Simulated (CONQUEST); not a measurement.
Crystal: NiHg.

```
Hg Ni
1.0
     2.98399    0.00000    0.00000
     0.00000    2.98399    0.00000
     0.00000    0.00000    3.14000
Hg Ni
1 1
Direct
  0.00000 0.00000 0.00000
  0.50000 0.50000 0.50000
```

```yaml
Program: CONQUEST 1.3
Task: single point
Functional: PBE
Potentials_or_basis: PseudoDojo NC PBE, DZP, grid cutoff 150 Ha
k_mesh: 9 × 9 × 9
Occupations: fermi-dirac, width 0.05 eV
Spin: collinear spin, ferromagnetic start
Starting_moments: "[0.0, 1.0] μB"
```

On this cell: pressure 20.7 GPa; largest force under 0.003 eV/Å; net moment 0.00 μB per cell; band gap on the k mesh none (metal or under the smearing width).

The same run follows on a disturbed copy (atoms moved at random, drawn with an rms of 0.05 Å):

```
Hg Ni
1.0
     2.98399    0.00000    0.00000
     0.00000    2.98399    0.00000
     0.00000    0.00000    3.14000
Hg Ni
1 1
Direct
  0.99824 0.00546 0.97903
  0.48982 0.50696 0.49457
```

Q: What changes?

A: The energy (extrapolated to zero smearing) moves by +7.2 meV/atom; pressure 21.5 GPa; largest force 0.567 eV/Å; net moment 0.00 μB per cell; band gap on the k mesh none (metal or under the smearing width).

Forces on the atoms (eV/Å):
```
Hg  -0.217  0.037  0.475
Ni   0.231 -0.047 -0.515
```

Stress tensor (GPa, compression positive):
```
21.83 -0.04 -0.24
-0.04 21.75  0.07
-0.24  0.07 20.89
```

The forces don't sum to zero, so they hold noise of the program's grid.

Caveats: the basis of atomic orbitals isn't converged, which shifts pressures, moduli and gaps; so large a pressure means that the cell lies far from this level's equilibrium, or that cutoff or potentials fall short (some runs).

Time and hardware: two timed runs behind this (PBE single point) needed 3.7 min of wall time each, on one thread of Intel Xeon at 2.6 GHz (Ice Lake). Launch command: `OMP_NUM_THREADS=1 Conquest`. The hosts were shared with other jobs.
